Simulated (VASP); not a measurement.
## SiO2: relaxation of cell and atoms with PBE

Crystal: SiO2.

```
Si O
1.0
     5.02276    0.00000    0.00000
    -2.51138    4.34984    0.00000
     0.00000    0.00000    5.50981
Si O
3 6
Direct
  0.00000 0.47660 0.33333
  0.52340 0.52340 0.00000
  0.47660 0.00000 0.66667
  0.15942 0.74467 0.53821
  0.58525 0.84058 0.87154
  0.25533 0.41475 0.20487
  0.41475 0.25533 0.79513
  0.84058 0.58525 0.12846
  0.74467 0.15942 0.46179
```

The cell comes from a database or a generator and needn't be the stable form of this composition.

```json
{
  "Program": "VASP 6.6.1",
  "Task": "relaxation of cell and atoms",
  "Functional": "PBE",
  "Potentials or basis": "VASP PAW PBE potentials, release 64 (Si, O)",
  "Cutoff": "600 eV",
  "k mesh": "7 × 7 × 6",
  "Occupations": "gaussian, width 0.02 eV",
  "Spin": "no spin polarisation",
  "Further INCAR settings": "ALGO = Fast; EDIFF = 1e-06; IBRION = 2; EDIFFG = -0.005; NSW = 80; ISIF = 3"
}
```

```yaml
Relaxed_volume: 13.37 Å³/atom
Relaxed_cell: a = 5.021 Å, b = 5.021 Å, c = 5.510 Å, α = 90.00°, β = 90.00°, γ = 120.00°
Space_group_after_relaxing_to_0.05_Å: P3_221 (No. 154)
Energy_gained_by_relaxing: 0.0 meV/atom
Ionic_steps: 4
Pressure_after_relaxing: 0.0 GPa
Largest_force_after_relaxing: 0.005 eV/Å
Band_gap_on_the_k_mesh: 5.70 eV, indirect (least direct gap 6.02 eV)
```

Forces in eV/Å, atoms in the order of the input:
```
Si   0.002 -0.004  0.000
Si   0.002  0.004  0.000
Si  -0.004  0.000  0.000
O   -0.002  0.001  0.004
O    0.002  0.002  0.004
O    0.001 -0.002  0.004
O   -0.002 -0.001 -0.004
O    0.001  0.002 -0.004
O    0.002 -0.002 -0.004
```

Final structure:
```yaml
crystal:
  lattice:
    - [5.02117, 0.00000, 0.00000]
    - [-2.51059, 4.34846, 0.00000]
    - [0.00000, 0.00000, 5.51020]
  atoms:
    - { symbol: Si, position: [0.00000, 0.47666, 0.33333] }
    - { symbol: Si, position: [0.52334, 0.52334, 0.00000] }
    - { symbol: Si, position: [0.47666, 0.00000, 0.66667] }
    - { symbol: O, position: [0.15935, 0.74464, 0.53826] }
    - { symbol: O, position: [0.58529, 0.84065, 0.87159] }
    - { symbol: O, position: [0.25536, 0.41471, 0.20493] }
    - { symbol: O, position: [0.41471, 0.25536, 0.79507] }
    - { symbol: O, position: [0.84065, 0.58529, 0.12841] }
    - { symbol: O, position: [0.74464, 0.15935, 0.46174] }
```

Levels at points of the mesh, in eV from the valence-band top:
| k point | band 20 | band 21 | band 22 | band 23 | band 24 | band 25 | band 26 | band 27 | band 28 | band 29 |
| --- | --- | --- | --- | --- | --- | --- | --- | --- | --- | --- |
| (0.00, 0.00, 0.00) | -0.94 | -0.94 | -0.49 | -0.33 | -0.33 | 5.70 | 9.09 | 9.09 | 9.34 | 9.34 |
| (0.00, 0.00, 0.50) | -1.55 | -1.12 | -0.12 | -0.12 | -0.12 | 7.59 | 7.59 | 8.78 | 9.57 | 9.57 |

It took 58 s on 4 MPI ranks on Intel(R) Xeon(R) Platinum 8559C (Emerald Rapids), with other jobs on the host, peak memory 0.34 GiB a rank.

Caveat: an odd mesh through Γ misses points on the zone boundary, where band edges often lie.
